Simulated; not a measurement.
**TiH₂ (Fm-3m) under several functionals**

Plane-wave DFT with scalar-relativistic PAW potentials. The same structure was relaxed (cell and atoms, symmetry kept) in separate runs at each level. No spin polarisation.

Q: How do the levels LDA, PBE, PBE+D3(BJ) compare?

A:
| level | cutoff (eV) | k mesh | V (Å³/atom) | a (Å) | B0 (GPa) |
| --- | --- | --- | --- | --- | --- |
| LDA | 420 | 16×16×16 | 6.821 | 4.342 | – |
| PBE+D3(BJ) | 420 | 16×16×16 | 6.890 | 4.356 | – |
| PBE | 420 | 16×16×16 | 7.209 | 4.423 | 141 |

The usual order of volumes, LDA < PBE, holds here (6.821, 7.209 Å³/atom). As a rule LDA overbinds; PBE's gradient term for exchange weakens bonds. Adding D3 to PBE changes the volume by -4.4 %; the term is attractive, so it pulls cells in. In metals the pairwise form ignores screening by the conduction electrons and often pulls in too far.

Timing: 10 of the runs behind this (inputs of 3 atoms) took 2.1 to 18 s of wall time each (median 2.5 s), on one thread of Arm Neoverse V1. The hosts were shared, so the times are rough. The program was a development build.
